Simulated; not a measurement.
# Strain and field gradients in SnS2

Cell: a COD entry, its atoms then relaxed with PBE in this cell.

```yaml
crystal:
  lattice:
    - [3.60500, 0.00000, 0.00000]
    - [-1.80250, 3.12202, 0.00000]
    - [0.00000, 0.00000, 5.46000]
  atoms:
    - { symbol: Sn, position: [0.00000, 0.00000, 0.00000] }
    - { symbol: S, position: [0.66667, 0.33333, 0.72870] }
    - { symbol: S, position: [0.33333, 0.66667, 0.27130] }
```

Atom numbers follow the list; atoms alike are taken as one site, whose name carries the number of the first.

All values are calculated (DFT, PBE, plane waves and PAW, scalar-relativistic, 420 eV cutoff, Γ-centred 14×14×8 k-points, Fermi–Dirac smearing 0.02 eV), not measured.

The cell is stretched along z (the third Cartesian axis of the run's cell), x and y held, and the ions relax again each time.

| strain along z (%) | Sn: V along z (10²¹ V/m²) | S: V along z (10²¹ V/m²) |
| --- | --- | --- |
| -3 | 1.03 | -3.63 |
| -2 | 0.94 | -3.55 |
| -1 | 0.86 | -3.47 |
| 0 | 0.77 | -3.40 |
| +1 | 0.69 | -3.35 |
| +2 | ? | ? |
| +3 | 0.56 | -3.29 |

Question: Estimate the row at +2 % from the others.

Answer: Sn: 0.62; S: -3.31. Worked for Sn: a straight line through the other 6 rows has a slope of -0.079 × 10²¹ V/m² per per cent of strain and gives 0.62 at +2 %, against 0.62 from the run; over all rows the step per per cent runs from -0.088 at the compressed end to -0.063 at the stretched end. Worked for S: a straight line through the other 6 rows has a slope of 0.057 × 10²¹ V/m² per per cent of strain and gives -3.31 at +2 %, against -3.31 from the run; over all rows the step per per cent runs from 0.084 at the compressed end to 0.018 at the stretched end, so the response isn't a straight line.

At this cell the PBE pressure is 7 GPa, so with PBE the cell would grow if it were relaxed. Without spin–orbit coupling (the program notes it for Sn) the gradients can shift by some per cent, and by up to a factor of two, as the program warns.

Time and hardware: 7 timed runs behind this (inputs of 3 atoms) took 14 to 19 s of wall time each (median 14 s), on one thread of Intel Xeon 6975P-C (Granite Rapids). Launch command: `dft run input.yaml --threads 1 --pin off --max-ram 3072MiB --backend cpu --events-out ev --progress --plain --runs-dir out`. The hosts were shared, and the program was a development build.
